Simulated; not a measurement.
This script makes an equation of state with a fit of InGaN2, space group P3m1 with the Python package of the program (0.2.0).

`ingan2.py`:
```python
"""Energy against volume for InGaN2, with a fit."""

import dft
import numpy as np

VECTORS = np.array([
    [3.39928821, 0.0, 0.0],
    [-1.6996441, 2.94386994, 0.0],
    [0.0, 0.0, 5.551613],
])
SITES = [
    ("In", [0.0, 0.0, 0.998402]),
    ("Ga", [2 / 3, 1 / 3, 0.495356]),
    ("N", [2 / 3, 1 / 3, 0.145617]),
    ("N", [0.0, 0.0, 0.602224]),
]


def make_crystal(cell):
    crystal = dft.Crystal(lattice=dft.Lattice.of(cell))
    for symbol, position in SITES:
        crystal = crystal.atom(symbol, position)
    return crystal

# uniform scaling of the cell
volumes, energies, pressures = [], [], []
for scale in np.linspace(0.94, 1.06, 7):
    cell = VECTORS * scale ** (1 / 3)
    job = (
        make_crystal(cell).calculation()
        .functional("r2scan")
        .occupations("cold", width=0.15)
        .mixing("anderson", preconditioner="kerker_dos")
        .scf(tolerance=1e-06, extra_bands=6)
        .basis(600)
        .kpoints(6, 6, 3)
        .stress()
    )
    rep = job.run(threads=1).report
    volumes.append(abs(np.linalg.det(cell)) / len(SITES))
    energies.append(rep["free_energy_ev"] / len(SITES))
    pressures.append(np.trace(rep["stress_gpa"]) / 3)
    print(f"V = {volumes[-1]:8.4f} A^3/atom  F = {energies[-1]:.5f} eV/atom  P = {pressures[-1]:8.3f} GPa")

# third-order Birch-Murnaghan: a cubic in V^(-2/3)
x = np.array(volumes) ** (-2 / 3)
poly = np.polynomial.Polynomial.fit(x, energies, 3).convert()
roots = poly.deriv().roots()
x0 = min((r.real for r in roots if abs(r.imag) < 1e-9 and poly.deriv(2)(r.real) > 0), key=lambda r: abs(r - x.mean()))
v0 = x0 ** -1.5
b0 = 4 / 9 * poly.deriv(2)(x0) * v0 ** (-7 / 3) * 160.21766
b1 = 4 + 2 / 3 * x0 * poly.deriv(3)(x0) / poly.deriv(2)(x0)
print(f"V0 = {v0:.4f} A^3/atom, B0 = {b0:.1f} GPa, dB/dP = {b1:.2f}")
```

From its runs, with one value withheld:

| V (Å³/atom) | F less the lowest row shown (meV/atom) |
| --- | --- |
| 13.056 | 5.77 |
| 13.333 | 0.00 |
| 13.611 | 0.39 |
| 13.889 | 6.29 |
| 14.167 | 17.10 |
| 14.444 | 32.31 |
| 14.722 | ? |

What is the missing energy at 14.722 Å³ an atom?

A third-order Birch-Murnaghan fit, E = E0 + (9 V0 B0 / 16) [(t - 1)³ B' + (t - 1)² (6 - 4t)] with t = (V0/V)^(2/3), through the 6 rows shown gives V0 = 13.452 Å³, B0 = 163.9 GPa, B' = 4.49 and E0 = -0.55 meV. At V = 14.722 Å³, t = 0.94163, and the fit extrapolates to 51.44 meV. The run gave 51.71 meV, a miss of 0.27 meV.

Caveats:
- The settings weren't tested for convergence.
- Shape and fractional positions are held along the curve, so the bulk modulus is an upper value where they are free to relax.
- Cold and Methfessel-Paxton smearing aren't meant for a gap as narrow as their width.
- The program warned that this SCF threshold is loose for forces or stresses.
- Pressure is positive in compression.
- The structure comes from a database of computed cells and needn't be a stable or known phase.
- Cost: about 60 core-seconds.
